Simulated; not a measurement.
# BaTiO3 (P4mm): further runs

Aim: see how the results for BaTiO3 move with the level of theory and the settings. Levels: r2SCAN+rVV10, RPBE, RPBE+D3(BJ), RPBE+D4. Tasks: single point, relaxation of cell and atoms.

All numbers are computed with an electronic-structure code; they aren't measurements. Logs are shortened: lines on timing, memory, paths and dates and some standing lists are left out, and cuts for length are marked.

**1. Starting point**

It takes space group P4mm (No. 99, tetragonal). Conventional cell: a = 4.000 Å, b = 4.000 Å, c = 4.018 Å, α = 90.00°, β = 90.00°, γ = 90.00°. Around Ba (site symmetry 4mm) lie 12 O at 2.79 to 2.88 Å. Ti (site symmetry 4mm) has 6 O at 1.89 to 2.13 Å as nearest neighbours. O (site symmetry 2mm) has 2 Ti at 2.00 Å as nearest neighbours. O (site symmetry 4mm) is surrounded by 2 Ti at 1.89 to 2.13 Å.

**2. Single point, r2SCAN+rVV10, spin-orbit coupling, no magnetisation**

Input file input.yaml:

```yaml
crystal:
  lattice:
    - [3.9998, 0.0, 0.0]
    - [0.0, 3.9998, 0.0]
    - [0.0, 0.0, 4.018]
  atoms:
    - { symbol: Ba, position: [0.0, 0.0, 0.0] }
    - { symbol: Ti, position: [0.5, 0.5, 0.49] }
    - { symbol: O, position: [0.0, 0.5, 0.517] }
    - { symbol: O, position: [0.5, 0.0, 0.517] }
    - { symbol: O, position: [0.5, 0.5, 0.019] }
hamiltonian:
  xc: r2scan
  pseudopotentials: { kind: paw_fr }
  dispersion: rvv10
magnetization:
  noncollinear: true
  spin_orbit: true
kpoints:
  mp_grid: { grid: [5, 5, 5] }
scf:
  occupations: { method: tetrahedron }
output:
  forces: true
  stress: true
```

Potentials or basis: built-in PAW.

Run with:

```bash
$ dft run input.yaml --threads 2 --pin off --max-ram 5632MiB --backend cpu --events-out ev --progress --plain --runs-dir out
```

The program printed:

```text
Warning: output.forces, output.stress, relax.cell or npt_langevin: where a Kohn–Sham band that disperses or a degenerate level is filled in part under the method tetrahedron, the forces or the stress that this run publishes need not agree with its energy (scf.occupations.method in the input reference, under Limitations); prefer a smearing scheme for the forces or the stress
Warning: RAYON_NUM_THREADS=2 ignored (pool sized by the plan → 2); use --threads N
band count auto-derived: 52 (N_el = 40.0; filled up to band 40; 50 by the electrons, moments and atoms)
Engine: dft, x86_64-unknown-linux-gnu
Pseudopotentials: kind: paw_fr
Pseudopotential: Ba, paw_fr, valence charge 10, recommended cutoff 500 eV (meta_gga), Ba.paw#standard-fr
Pseudopotential: Ti, paw_fr, valence charge 12, recommended cutoff 500 eV (meta_gga), Ti.paw#standard-fr
Pseudopotential: O, paw_fr, valence charge 6, recommended cutoff 500 eV (meta_gga), O.paw#standard-fr
Functional definition: r2SCAN+rVV10
  parameter k0 = 0.174
  parameter k1 = 0.065
  parameter a1 = 4.9479
  exchange = r2scan_x(k0 = k0, k1 = k1, a1 = a1)
  correlation = r2scan_c + rvv10(11.95, 0.0093)
non-collinear run that drives no moment, with spin-orbit: no starting moment large enough to seed its density (crystal.atoms[].spin), no starting occupations that ask for one, no magnetisation constraint and no magnetic field, so the semilocal B_xc is pinned to zero
Crystal: 5 atoms, lattice volume = 64.282 Å³
Basis set: ecut = 500 eV, 1647 PW (Γ), exchange–correlation on 144×144×144 points (64 copies of the dense FFT grid, shifted against one another)
Bands: 52, of which v1, the nominal top of the filled ones, is band 40 counted from 1 (39 counted from 0)
Symmetry: 8 space group operations + 8 with time reversal
Magnetic group: BNS 99.164 (UNI 824), of the structure as read, at distance tolerance 4.0e-5 Å
k-points: 18 of 125 (time reversal used)
Projection manifold: j_resolved (fully-relativistic pseudo-atomic orbitals)
Non-local potential: Ba, projectors of the file, l = 0: 3, l = 1: 4, l = 2: 4, l = 3: 4
Non-local potential: Ti, projectors of the file, l = 0: 3, l = 1: 4, l = 2: 6, l = 3: 2
Non-local potential: O, projectors of the file, l = 0: 2, l = 1: 4, l = 2: 2
PAW form: soft (Blöchl's): semilocal exchange-correlation on the pseudo side does not see the compensation charge
rVV10 density: all electrons in the spheres
PAW frozen core: Ba, regenerated for the run's functional (the file was generated under x = pbe(κ = 0.804, μ = 0.2195149727645171), c = pbe(β = 0.06672455060314922))
PAW frozen core: Ti, regenerated for the run's functional (the file was generated under x = pbe(κ = 0.804, μ = 0.2195149727645171), c = pbe(β = 0.06672455060314922))
PAW frozen core: O, regenerated for the run's functional (the file was generated under x = pbe(κ = 0.804, μ = 0.2195149727645171), c = pbe(β = 0.06672455060314922))
PAW one-centre angular grid: Ba, 302 points (default); XC on 160 Gauss nodes
PAW one-centre angular grid: Ti, 590 points (default); XC on 323 of its mesh's 2605 points in the sphere
PAW one-centre angular grid: O, 302 points (default); XC on 160 Gauss nodes
Initial density: superposition of atomic densities (chi_scale 0.1, normalization cell, long waves kept (reshape's long-wave potential 0.00 eV rms))
Initial wavefunctions: pseudopotential atomic-orbital guess
Functional: x = r2scan, c = r2scan + rvv10(b = 11.95, C = 0.0093); τ floored in thin density (d = 2e-4 eV/Å³)
SCF iter   1: F=—  HF=-10165.910177 eV  |F-HF|=—  |Δ(HF+E_count)|=         —  Δρ=5.60e-2  dr2=2.42e0  dr2_τ=5.66e-2  dr2_m=0.00e0 (ungated)  ethr=3.10e-3  |M|=0.00e0 ∫|m|=0.00e0 μB  |m|>n=0.0e0 m-floor=0.0e0 τ_xc=0.0e0  β_m=0.30  ⟨swp⟩=8.1  Hψ=4772  notcnv=0  defer=2
preconditioner: auto → Resta (q_TF=auto, 2.521 Å⁻¹)  ε∞=4.9  [insulator: Δε(μ)=3.220 eV  Ē_g=12.879 eV  n_scr=18 (ndim 8)  ℏωp=25.4 eV  f_vac=0.000  ε∞_Penn≈4.9]
spin=Noncollinear: Resta preconditioning applied to the charge; magnetization (m_x, m_y, m_z) channels mix plain (no charge-response kernel on spin).
SCF iter   2: F=—  HF=-10165.986941 eV  |F-HF|=—  |Δ(HF+E_count)|=   7.68e-2  Δρ=3.74e-2  dr2=9.33e-1  dr2_τ=9.55e-3  dr2_m=0.00e0 (ungated)  ethr=3.10e-3  |M|=0.00e0 ∫|m|=0.00e0 μB  |m|>n=0.0e0 m-floor=0.0e0 τ_xc=0.0e0  β_m=0.51  ⟨swp⟩=3.8  Hψ=1896  notcnv=0  defer=94
SCF iter   3: F=—  HF=-10165.951771 eV  |F-HF|=—  |Δ(HF+E_count)|=   3.52e-2  Δρ=1.16e-2  dr2=7.93e-2  dr2_τ=1.65e-3  dr2_m=0.00e0 (ungated)  ethr=2.33e-3  |M|=0.00e0 ∫|m|=0.00e0 μB  |m|>n=0.0e0 m-floor=0.0e0 τ_xc=0.0e0  β_m=0.66  ⟨swp⟩=2.9  Hψ=1379  notcnv=0  defer=94
SCF iter   4: F=—  HF=-10165.952182 eV  |F-HF|=—  |Δ(HF+E_count)|=   4.11e-4  Δρ=2.62e-3  dr2=4.53e-3  dr2_τ=1.46e-4  dr2_m=0.00e0 (ungated)  ethr=1.98e-4  |M|=0.00e0 ∫|m|=0.00e0 μB  |m|>n=0.0e0 m-floor=0.0e0 τ_xc=0.0e0  β_m=0.73  ⟨swp⟩=2.1  Hψ=1626  notcnv=0  defer=94
SCF iter   5: F=—  HF=-10165.952412 eV  |F-HF|=—  |Δ(HF+E_count)|=   2.30e-4  Δρ=9.33e-4  dr2=4.53e-4  dr2_τ=1.14e-5  dr2_m=0.00e0 (ungated)  ethr=1.13e-5  |M|=0.00e0 ∫|m|=0.00e0 μB  |m|>n=0.0e0 m-floor=0.0e0 τ_xc=0.0e0  β_m=0.82  ⟨swp⟩=2.2  Hψ=1552  notcnv=0  defer=94
SCF iter   6: F=—  HF=-10165.952573 eV  |F-HF|=—  |Δ(HF+E_count)|=   1.60e-4  Δρ=7.10e-4  dr2=2.62e-4  dr2_τ=9.76e-6  dr2_m=0.00e0 (ungated)  ethr=1.13e-6  |M|=0.00e0 ∫|m|=0.00e0 μB  |m|>n=0.0e0 m-floor=0.0e0 τ_xc=0.0e0  β_m=0.67  ⟨swp⟩=2.5  Hψ=1539  notcnv=0  defer=94
SCF iter   7: F=—  HF=-10165.952535 eV  |F-HF|=—  |Δ(HF+E_count)|=   3.77e-5  Δρ=1.20e-4  dr2=7.38e-6  dr2_τ=1.57e-7  dr2_m=0.00e0 (ungated)  ethr=6.56e-7  |M|=0.00e0 ∫|m|=0.00e0 μB  |m|>n=0.0e0 m-floor=0.0e0 τ_xc=0.0e0  β_m=0.84  ⟨swp⟩=2.0  Hψ=1430  notcnv=0  defer=94
SCF iter   8: F=—  HF=-10165.952539 eV  |F-HF|=—  |Δ(HF+E_count)|=   4.16e-6  Δρ=9.51e-5  dr2=7.03e-6  dr2_τ=9.95e-8  dr2_m=0.00e0 (ungated)  ethr=1.85e-8  |M|=0.00e0 ∫|m|=0.00e0 μB  |m|>n=0.0e0 m-floor=0.0e0 τ_xc=0.0e0  β_m=0.75  ⟨swp⟩=3.1  Hψ=1682  notcnv=0  defer=94
SCF iter   9: F=—  HF=-10165.952538 eV  |F-HF|=—  |Δ(HF+E_count)|=   1.04e-6  Δρ=3.57e-5  dr2=9.98e-7  dr2_τ=2.75e-9  dr2_m=0.00e0 (ungated)  ethr=1.76e-8  |M|=0.00e0 ∫|m|=0.00e0 μB  |m|>n=0.0e0 m-floor=0.0e0 τ_xc=0.0e0  β_m=0.87  ⟨swp⟩=2.0  Hψ=1238  notcnv=0  defer=94
SCF iter  10: F=-10165.952538 eV  HF=-10165.952538 eV  |F-HF|=3.36e-8  |Δ(HF+E_count)|=   1.67e-7  Δρ=6.94e-6  dr2=3.78e-8  dr2_τ=8.33e-11  dr2_m=0.00e0 (ungated)  ethr=2.50e-10  |M|=0.00e0 ∫|m|=0.00e0 μB  |m|>n=0.0e0 m-floor=0.0e0 τ_xc=0.0e0  ⟨swp⟩=7.4  Hψ=4232  notcnv=0
SCF 1 converged in 10 iterations: F = -10165.952538 eV  dr2 = 3.78e-8
SCF converged after 10 iterations
Stability not checked: this state was not tested for a lower state beside it, because cold or Methfessel-Paxton smearing, or corrected tetrahedra, fill the levels in a way that the test cannot read (fill_not_monotonic; see scf.lower_state_search)
Magnetization: |M| = 0.0000 μB,  M = (+0.0000, +0.0000, +0.0000) μB
Absolute magnetization: 0.0000 μB (∫|m|)
  site 0: m = (+0.0000, +0.0000, +0.0000) μB, |m| = 0.0000 μB  (R = 1.15 Å)
  site 1: m = (+0.0000, +0.0000, +0.0000) μB, |m| = 0.0000 μB  (R = 0.78 Å)
  site 2: m = (+0.0000, +0.0000, +0.0000) μB, |m| = 0.0000 μB  (R = 0.83 Å)
  site 3: m = (+0.0000, +0.0000, +0.0000) μB, |m| = 0.0000 μB  (R = 0.83 Å)
  site 4: m = (+0.0000, +0.0000, +0.0000) μB, |m| = 0.0000 μB  (R = 0.78 Å)
Free energy (F): -10165.952538 eV
Harris-Foulkes:  -10165.952538 eV  (|F-HF|=3.36e-8)
Internal energy: -10165.952538 eV  (E = F + TS)
E sigma→0 (E₀):  -10165.952538 eV
Fermi energy:    9.817263 eV
--- Per-component energies (eV) ---
  E_band       = -176.015471
  E_kinetic    = 972.854206
  E_local      = -2098.317803  (includes V_loc(G=0)·N_el)
  E_nonlocal   = 199.179528
  E_hartree    = 818.789479
  E_xc         = -471.571702
  E_vxc        = -603.312353  (∫ρ·V_xc dr)
  E_paw        = -6770.230927  (= ΣΔE_a)
  E_vpaw       = -320.727496  (= ΣTr[D̂ρ^β])
  E_aug_tail   = 0.002309  (compensation charges beyond the density's cutoff)
  E_vtau       = 36.728878  (kinetic-family band-sum trace: ∫τ·v_τ [+ j·A + Jᵃ·Aᵃ] dr)
  E_ewald      = -2816.377938
  E_core_change = -0.279689  (= ΣΔE_core)
  E_smearing   = -0.000000  (= −TS)
  E_closure    = -0.000000  (closes the sum)
  Σ components = -10165.952538   (vs F -10165.952538, Δ=0.00e0)
--- Forces (eV/Å), atoms counted from 1 ---
  atom   1  Ba     0.00000000     0.00000000     0.05820439
  atom   2  Ti    -0.00000000     0.00000000    -0.17074487
  atom   3  O     -0.00000000    -0.00000000    -0.13133456
  atom   4  O     -0.00000000     0.00000000    -0.13133456
  atom   5  O      0.00000000     0.00000000     0.37527840
  max |Σ_I F_I| component: 6.88e-5 eV/Å
--- Stress (GPa, compression-positive) ---
       -2.633534       0.000000       0.000000
        0.000000      -2.633534       0.000000
        0.000000       0.000000      -1.753171
  P = ⅓ Tr σ = -2.3401 GPa (-23.401 kbar)
--- Band table (eV; the first three rows and the last of 18) ---
  k-point 0: bands = ["-48.8293", "-48.8293", "-24.4261", "-24.4261", "-23.7823", "-23.7823", "-23.7591", "-23.7591", "-15.3135", "-15.3135", "-7.8763", "-7.8763", "-7.2764", "-7.2764", "-7.2167", "-7.2167", "-1.4452", "-1.4452", "0.4370", "0.4370", "0.4380", "0.4380", "7.4723", "7.4723", "7.6785", "7.6785", "7.6907", "7.6907", "8.6912", "8.6912", "8.7028", "8.7028", "8.7843", "8.7843", "9.6247", "9.6247", "9.7516", "9.7516", "9.7663", "9.7663", "12.1543", "12.1543", "12.3471", "12.3471", "12.3709", "12.3709", "14.2959", "14.2959", "14.3979", "14.3979", "15.5671", "15.5671"]
  k-point 1: bands = ["-48.8290", "-48.8290", "-24.4320", "-24.4320", "-23.7946", "-23.7946", "-23.7584", "-23.7584", "-15.2691", "-15.2691", "-7.9011", "-7.9011", "-7.2365", "-7.2365", "-7.2066", "-7.2066", "-1.3706", "-1.3706", "0.5023", "0.5023", "0.5570", "0.5570", "6.9639", "6.9639", "7.4611", "7.4611", "7.5612", "7.5612", "8.3566", "8.3566", "8.3953", "8.3953", "8.5071", "8.5071", "8.9769", "8.9769", "9.5225", "9.5225", "9.5897", "9.5897", "12.1961", "12.1961", "12.9271", "12.9271", "12.9503", "12.9503", "14.2953", "14.2953", "15.2719", "15.2719", "16.2311", "16.2311"]
  k-point 2: bands = ["-48.8286", "-48.8286", "-24.4421", "-24.4421", "-23.8138", "-23.8138", "-23.7573", "-23.7573", "-15.1951", "-15.1951", "-8.0529", "-8.0529", "-7.1900", "-7.1900", "-7.0373", "-7.0373", "-1.2548", "-1.2548", "0.6138", "0.6138", "0.7562", "0.7562", "6.0022", "6.0022", "7.2158", "7.2158", "7.2421", "7.2421", "8.0206", "8.0206", "8.1197", "8.1197", "8.1306", "8.1306", "8.1907", "8.1907", "9.2978", "9.2978", "9.3391", "9.3391", "12.2648", "12.2648", "13.7489", "13.7489", "13.7738", "13.7738", "14.2964", "14.2964", "16.2723", "16.2723", "17.3875", "17.3875"]
  k-point 17: bands = ["-48.8269", "-48.8269", "-24.4682", "-24.4675", "-23.8294", "-23.8285", "-23.8073", "-23.8073", "-15.0461", "-15.0461", "-7.1989", "-7.1987", "-7.0604", "-7.0585", "-7.0117", "-7.0116", "-1.8694", "-1.8367", "-0.2203", "-0.2185", "-0.0912", "-0.0523", "5.6497", "5.6504", "6.2029", "6.2049", "6.2261", "6.2264", "7.1330", "7.1551", "7.5112", "7.5453", "7.6954", "7.6964", "9.6470", "9.6501", "9.6861", "9.6872", "9.8107", "9.8120", "14.3278", "14.3341", "14.3441", "14.3493", "14.3592", "14.3709", "17.3479", "17.3667", "17.5600", "17.5608", "17.9786", "17.9864"]
```

Wall time 65 s (2 threads of Intel Xeon at 2.50GHz (Skylake/Cascade Lake), shared host); peak memory 0.93 GiB.

What came out:

| Property | Result |
| --- | --- |
| Free energy | -10165.9525 eV |
| Pressure | -2.3 GPa |
| Largest force | 0.375 eV/Å |
| Band gap on the k mesh | 2.34 eV, indirect (least direct gap 2.39 eV) |

Forces on the atoms (eV/Å):
```
Ba   0.000  0.000  0.058
Ti   0.000  0.000 -0.171
O    0.000  0.000 -0.131
O    0.000  0.000 -0.131
O    0.000  0.000  0.375
```

Caveat: odd divisions of the mesh miss points on the zone boundary, where band edges often lie, so the gap on the mesh can be too wide; the PAW data sets come from PBE, with cores solved anew for the run's functional, which leaves a small shift of forces and pressure; with tetrahedron occupations forces and stress needn't match the slope of the energy.

(Continued in part 2 of 3.)
